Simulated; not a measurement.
MgH12Cl2O6: O-17 NMR of the central transition

Cell: a Materials Project structure (computed, not necessarily an observed phase), taken as it stands.

Space group C2/m (No. 12); a = 9.9359, b = 7.1411, c = 6.1098 Å, β = 93.90°.

```csv
site,Wyckoff,site symmetry,x,y,z
Mg,2a,2/m,0.0000,0.0000,0.0000
H2,4i,m,0.2387,0.0000,0.2611
H4,4i,m,0.2714,0.0000,0.0067
H6,8j,1,0.5222,0.1986,0.2797
H10,8j,1,0.3823,0.3018,0.3173
Cl,4i,m,0.3176,0.0000,0.6124
O16,4i,m,0.1995,0.0000,0.1092
O18,8j,1,0.4575,0.2935,0.2213
```

One atom of each set is listed; the run and its k-mesh use a cell of 21 atoms with edges of 6.12, 6.12, 6.11 Å.

Level of theory: DFT, PBE, plane waves and PAW, scalar-relativistic, 420 eV cutoff, Γ-centred 4×4×4 k-points, Fermi–Dirac smearing 0.02 eV.

O-17 has I = 5/2 and Q = -25.58 mb (Pyykkö 2018); at 18.8 T its Larmor frequency is ν₀ = 108.6 MHz. Only the quadrupole interaction is simulated: positions count from each site's isotropic chemical shift, and shift anisotropy, dipolar and J coupling are left out.

Problem. What does the O-17 spectrum (static powder) show for each site?

Solution. 

```json
{"site": "O16", "first shell": "2 H at 0.98 Å, 1 Mg at 2.05 Å", "C_Q (MHz)": "9.77", "η": "0.74", "P_Q (MHz)": "10.6", "δ_QIS (ppm)": "-57.5", "breadth (kHz)": "46.0"}
{"site": "O18", "first shell": "2 H at 0.98 Å, 1 Mg at 2.06 Å", "C_Q (MHz)": "9.43", "η": "0.76", "P_Q (MHz)": "10.3", "δ_QIS (ppm)": "-53.9", "breadth (kHz)": "43.2"}
```

δ_QIS = −(ν_Q²/30ν₀²)[I(I+1) − 3/4](1 + η²/3) × 10⁶ ppm with ν_Q = 3|C_Q|/[2I(2I−1)]; it falls as 1/B₀² in ppm, and the breadth as 1/B₀ in kHz.

At O16 V_zz stands upright on the plane through its three neighbours (within 1°).

The largest force is 0.3 eV/Å, so the atoms aren't at the calculated equilibrium and relaxing them would move these values.

The run took 25 s of wall time (25 s of CPU time) and 0.61 GiB at its peak, on 1 thread of Intel Xeon Platinum 8259CL CPU @ 2.50GHz (Skylake/Cascade Lake) (x86_64; 32 cores open to the job, memory cap 2.5 GiB, no GPU), a shared host with a load of 0.6 a core.
